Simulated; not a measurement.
# CaZn2Sb2 (P-3m1): reference runs

Aim: a first look at CaZn2Sb2 with PBEsol, on the cell as given and on a disturbed one.

Everything below comes from runs of the program. Logs are shortened: lines on timing, memory, paths and dates and some standing lists are left out, and cuts for length are marked.

## (1) The crystal as given

It takes space group P-3m1 (No. 164, trigonal). The conventional cell has a = 4.441 Å, b = 4.441 Å, c = 7.464 Å, α = 90.00°, β = 90.00°, γ = 120.00°. Around Sb (site symmetry 3m) lie 4 Zn at 2.70 to 2.79 Å. Zn (site symmetry 3m) has 4 Sb at 2.70 to 2.79 Å as nearest neighbours. Ca (site symmetry -3m) has 6 Sb at 3.20 Å as nearest neighbours.

## (2) Single point, PBEsol

File input.yaml:

```yaml
crystal:
  lattice:
    - [4.441, 0.0, 0.0]
    - [-2.2205, 3.8460188182, 0.0]
    - [0.0, 0.0, 7.464]
  atoms:
    - { symbol: Sb, position: [0.6666666667, 0.3333333333, 0.7429] }
    - { symbol: Sb, position: [0.3333333333, 0.6666666667, 0.2571] }
    - { symbol: Zn, position: [0.6666666667, 0.3333333333, 0.3693] }
    - { symbol: Zn, position: [0.3333333333, 0.6666666667, 0.6307] }
    - { symbol: Ca, position: [0.0, 0.0, 0.0] }
hamiltonian:
  xc: pbesol
  pseudopotentials: { kind: paw }
kpoints:
  mp_grid: { grid: [7, 7, 4] }
scf:
  occupations: { method: fermi_dirac, width: 0.05 }
output:
  forces: true
  stress: true
  eigenvalues: true
```

Potentials or basis: built-in PAW.

Run with:

```
dft run input.yaml --threads 2 --pin off --max-ram 5632MiB --backend cpu --events-out ev --progress --plain --runs-dir out
```

What it wrote:

```text
Warning: RAYON_NUM_THREADS=2 ignored (pool sized by the plan → 2); use --threads N
Engine: dft, x86_64-unknown-linux-gnu
Pseudopotentials: kind: paw
Pseudopotential: Sb, paw, valence charge 15, recommended cutoff 420 eV (normal), Sb.paw
Pseudopotential: Zn, paw, valence charge 12, recommended cutoff 420 eV (normal), Zn.paw
Pseudopotential: Ca, paw, valence charge 10, recommended cutoff 420 eV (normal), Ca.paw
Functional definition: PBEsol
  exchange = pbesol_x
  correlation = pbesol_c
Crystal: 5 atoms, lattice volume = 127.486 Å³
Basis set: ecut = 420 eV, 2539 PW (Γ), exchange–correlation on 60×60×100 points (8 copies of the dense FFT grid, shifted against one another)
Bands: 39, of which v1, the nominal top of the filled ones, is band 32 counted from 1 (31 counted from 0)
Symmetry: 12 space group operations
Space group: P-3m1 (ITA 164), of the structure as read, at distance tolerance 5.0e-5 Å
k-points: 28 of 196
Non-local potential: Sb, projectors of the file, l = 0: 2, l = 1: 2, l = 2: 2, l = 3: 2
Non-local potential: Zn, projectors of the file, l = 0: 2, l = 1: 2, l = 2: 3, l = 3: 1
Non-local potential: Ca, projectors of the file, l = 0: 3, l = 1: 2, l = 2: 2
PAW form: soft (Blöchl's): semilocal exchange-correlation on the pseudo side does not see the compensation charge
PAW frozen core: Sb, regenerated for the run's functional, and the local potential with it (the file was generated under x = pbe(κ = 0.804, μ = 0.2195149727645171), c = pbe(β = 0.06672455060314922))
PAW frozen core: Zn, regenerated for the run's functional, and the local potential with it (the file was generated under x = pbe(κ = 0.804, μ = 0.2195149727645171), c = pbe(β = 0.06672455060314922))
PAW frozen core: Ca, regenerated for the run's functional, and the local potential with it (the file was generated under x = pbe(κ = 0.804, μ = 0.2195149727645171), c = pbe(β = 0.06672455060314922))
PAW one-centre angular grid: Sb, 590 points (default); XC on 64 Gauss nodes
PAW one-centre angular grid: Zn, 590 points (default); XC on 64 Gauss nodes
PAW one-centre angular grid: Ca, 110 points (default); XC on 64 Gauss nodes
Initial density: superposition of atomic densities (neutral atoms: chi_scale 0, normalization atom), corrected by the library's trained network
Initial wavefunctions: pseudopotential atomic-orbital guess
Functional: x = pbesol(κ = 0.804, μ = 0.12345679012345678), c = pbesol(β = 0.046)
SCF iter   1: F=—  HF=-21173.888271 eV  |F-HF|=—  |Δ(HF+E_count)|=         —  Δρ=3.87e-3  dr2=1.87e-2  ethr=1.77e-3  ⟨swp⟩=9.4  Hψ=5563  notcnv=0  defer=2
preconditioner: auto → Kerker (q_TF=auto, 2.432 Å⁻¹)  [metal: Δε(μ)=0.052 eV  Ē_g=8.742 eV  σ=0.050 eV  W_gap=0.24  n_scr=34 (ndim 8)  ℏωp=19.7 eV  f_vac=0.028  D(μ)=0.21/eV (n_scr^D=0)]
SCF iter   2: F=—  HF=-21173.885772 eV  |F-HF|=—  |Δ(HF+E_count)|=   2.50e-3  Δρ=1.85e-3  dr2=7.30e-3  ethr=2.92e-5  ⟨swp⟩=2.0  Hψ=1952  notcnv=0  defer=33
SCF iter   3: F=—  HF=-21173.885151 eV  |F-HF|=—  |Δ(HF+E_count)|=   6.21e-4  Δρ=1.29e-3  dr2=3.09e-3  ethr=1.14e-5  ⟨swp⟩=2.3  Hψ=1643  notcnv=0  defer=33
SCF iter   4: F=—  HF=-21173.884619 eV  |F-HF|=—  |Δ(HF+E_count)|=   5.33e-4  Δρ=4.96e-4  dr2=6.26e-4  ethr=4.82e-6  ⟨swp⟩=2.0  Hψ=1473  notcnv=0  defer=33
SCF iter   5: F=—  HF=-21173.884674 eV  |F-HF|=—  |Δ(HF+E_count)|=   5.51e-5  Δρ=1.60e-4  dr2=7.44e-5  ethr=9.77e-7  ⟨swp⟩=2.0  Hψ=1532  notcnv=0  defer=33
SCF iter   6: F=—  HF=-21173.884683 eV  |F-HF|=—  |Δ(HF+E_count)|=   8.98e-6  Δρ=6.03e-5  dr2=1.59e-5  ethr=1.16e-7  ⟨swp⟩=2.0  Hψ=1560  notcnv=0  defer=33
SCF iter   7: F=—  HF=-21173.884688 eV  |F-HF|=—  |Δ(HF+E_count)|=   5.33e-6  Δρ=2.89e-5  dr2=3.62e-6  ethr=2.49e-8  ⟨swp⟩=2.0  Hψ=1390  notcnv=0  defer=33
SCF iter   8: F=—  HF=-21173.884689 eV  |F-HF|=—  |Δ(HF+E_count)|=   7.04e-7  Δρ=1.31e-5  dr2=5.81e-7  ethr=5.65e-9  ⟨swp⟩=2.2  Hψ=1638  notcnv=0  defer=33
SCF iter   9: F=-21173.884689 eV  HF=-21173.884689 eV  |F-HF|=5.65e-8  |Δ(HF+E_count)|=   1.06e-8  Δρ=5.88e-6  dr2=7.05e-8  ethr=1.56e-10  ⟨swp⟩=8.0  Hψ=4614  notcnv=0
SCF 1 converged in 9 iterations: F = -21173.884689 eV  dr2 = 7.05e-8
SCF converged after 9 iterations
Free energy (F): -21173.884689 eV
Harris-Foulkes:  -21173.884689 eV  (|F-HF|=5.65e-8)
Internal energy: -21173.882775 eV  (E = F + TS)
E sigma→0 (E₀):  -21173.883732 eV
Entropy (-TS):   -0.001914 eV (-0.383 meV/atom)
Fermi energy:    8.731595 eV
--- Per-component energies (eV) ---
  E_band       = -451.824219
  E_kinetic    = 956.699608
  E_local      = -7877.834044  (includes V_loc(G=0)·N_el)
  E_nonlocal   = 2023.612092
  E_hartree    = 3381.918308
  E_xc         = -682.325665
  E_vxc        = -468.923257  (∫ρ·V_xc dr)
  E_paw        = -13419.757444  (= ΣΔE_a)
  E_vpaw       = -1849.200193  (= ΣTr[D̂ρ^β])
  E_aug_tail   = -0.000740  (compensation charges beyond the density's cutoff)
  E_ewald      = -5558.572108
  E_core_change = 2.377218  (= ΣΔE_core)
  E_smearing   = -0.001914  (= −TS)
  E_closure    = -0.000000  (closes the sum)
  Σ components = -21173.884689   (vs F -21173.884689, Δ=0.00e0)
--- Forces (eV/Å), atoms counted from 1 ---
  atom   1  Sb     0.00000000    -0.00000000    -0.08411898
  atom   2  Sb     0.00000000     0.00000000     0.08411898
  atom   3  Zn     0.00000000    -0.00000000    -0.00802752
  atom   4  Zn     0.00000000     0.00000000     0.00802752
  atom   5  Ca    -0.00000000     0.00000000     0.00000000
  max |Σ_I F_I| component: 1.73e-18 eV/Å
--- Stress (GPa, compression-positive) ---
       -1.220355      -0.000000      -0.000000
        0.000000      -1.220355      -0.000000
       -0.000000      -0.000000      -1.854017
  P = ⅓ Tr σ = -1.4316 GPa (-14.316 kbar)
--- Band table (eV; the first three rows and the last of 28) ---
  k-point 0: bands = ["-32.6871", "-19.8069", "-19.8069", "-19.8068", "-19.8068", "-19.7875", "-19.7869", "-19.7805", "-19.7805", "-19.7792", "-19.7792", "-13.8157", "-13.7656", "-13.7656", "-2.2279", "-1.1026", "1.1162", "1.1162", "1.1573", "1.1573", "1.2919", "1.2919", "1.3559", "1.3824", "1.4421", "1.4421", "3.5011", "7.4515", "7.4515", "8.5700", "8.8426", "8.8793", "8.8793", "9.9490", "10.4778", "10.8358", "10.8358", "11.5001", "11.5001"]
  k-point 1: bands = ["-32.6871", "-19.8076", "-19.8076", "-19.8061", "-19.8061", "-19.7874", "-19.7869", "-19.7803", "-19.7803", "-19.7794", "-19.7794", "-13.8158", "-13.7656", "-13.7656", "-2.1271", "-1.2649", "1.1144", "1.1144", "1.1581", "1.1581", "1.2789", "1.2934", "1.2934", "1.3657", "1.4413", "1.4413", "4.0247", "7.4651", "7.5949", "7.5949", "8.5491", "8.5491", "8.6840", "10.3623", "10.9027", "10.9027", "11.2103", "11.7103", "11.7103"]
  k-point 2: bands = ["-32.6871", "-19.8079", "-19.8079", "-19.8058", "-19.8058", "-19.7872", "-19.7871", "-19.7800", "-19.7800", "-19.7796", "-19.7796", "-13.8158", "-13.7656", "-13.7656", "-1.9718", "-1.4798", "1.1126", "1.1126", "1.1589", "1.1589", "1.2115", "1.2948", "1.2948", "1.3642", "1.4405", "1.4405", "4.7918", "6.3631", "7.9784", "7.9784", "8.0186", "8.0186", "8.7362", "10.2702", "10.8537", "10.8537", "11.7076", "12.4231", "12.4231"]
  k-point 27: bands = ["-32.6852", "-19.8070", "-19.8061", "-19.8058", "-19.8042", "-19.7853", "-19.7851", "-19.7802", "-19.7798", "-19.7794", "-19.7792", "-13.8036", "-13.7969", "-13.7864", "-0.9340", "-0.7780", "1.1985", "1.2121", "1.2221", "1.2545", "1.2586", "1.3000", "1.3185", "1.3951", "1.5446", "1.6555", "3.4528", "3.6447", "5.1711", "5.8656", "6.7549", "7.1976", "9.8774", "10.0738", "11.6861", "12.1036", "12.1700", "12.5376", "12.6705"]
```

Run time: 3.7 s. Hardware: 2 threads of Intel Xeon 6975P-C (Granite Rapids), shared host; peak memory 0.49 GiB.

What came out:

```yaml
Free_energy: -21173.8847 eV
Pressure: -1.4 GPa
Largest_force: 0.084 eV/Å
Band_gap_on_the_k_mesh: none (metal or under the smearing width)
```

Forces in eV/Å, atoms in the order of the input:
```
Sb   0.000  0.000 -0.084
Sb   0.000  0.000  0.084
Zn   0.000  0.000 -0.008
Zn   0.000  0.000  0.008
Ca   0.000  0.000  0.000
```

Caveat: the PAW data sets come from PBE, with cores solved anew for the run's functional, which leaves a small shift of forces and pressure.

## (3) Single point, PBEsol (atoms moved at random, drawn with an rms of 0.05 Å)

File input.yaml:

```yaml
crystal:
  lattice:
    - [4.441, 0.0, 0.0]
    - [-2.2205, 3.8460188182, 0.0]
    - [0.0, 0.0, 7.464]
  atoms:
    - { symbol: Sb, position: [0.657468, 0.32398, 0.748131] }
    - { symbol: Sb, position: [0.336788, 0.672731, 0.255635] }
    - { symbol: Zn, position: [0.674866, 0.33733, 0.369423] }
    - { symbol: Zn, position: [0.323517, 0.664836, 0.630377] }
    - { symbol: Ca, position: [-0.012667, -0.014415, 0.005296] }
hamiltonian:
  xc: pbesol
  pseudopotentials: { kind: paw }
kpoints:
  mp_grid: { grid: [7, 7, 4] }
scf:
  occupations: { method: fermi_dirac, width: 0.05 }
output:
  forces: true
  stress: true
  eigenvalues: true
```

Potentials or basis: built-in PAW.

Run with:

```
dft run input.yaml --threads 2 --pin off --max-ram 5632MiB --backend cpu --events-out ev --progress --plain --runs-dir out
```

Wall time 16 s (2 threads of Intel Xeon 6975P-C (Granite Rapids), shared host); peak memory 0.65 GiB.

Results (log left out):

```yaml
Free_energy: -21173.8649 eV
Pressure: -1.6 GPa
Largest_force: 0.293 eV/Å
Band_gap_on_the_k_mesh: none (metal or under the smearing width)
```

Forces in eV/Å, atoms in the order of the input:
```
Sb  -0.072  0.081 -0.272
Sb   0.057 -0.123  0.251
Zn  -0.102  0.026  0.100
Zn   0.071 -0.105  0.066
Ca   0.044  0.122 -0.145
```

Stress tensor (GPa, compression positive):
```
-1.28  0.18 -0.24
 0.18 -1.26 -0.06
-0.24 -0.06 -2.18
```

Levels at points of the mesh, in eV from the Fermi level:
| k point | band 30 | band 31 | band 32 | band 33 | band 34 | band 35 |
| --- | --- | --- | --- | --- | --- | --- |
| (0.00, 0.00, 0.00) | -0.24 | 0.06 | 0.14 | 0.16 | 1.17 | 1.73 |
| (0.00, 0.00, -0.50) | -0.79 | -0.75 | -0.64 | 0.01 | 1.52 | 2.07 |

Caveat: the PAW data sets come from PBE, with cores solved anew for the run's functional, which leaves a small shift of forces and pressure. Spin-orbit coupling is left out, which matters for the levels of Sb.
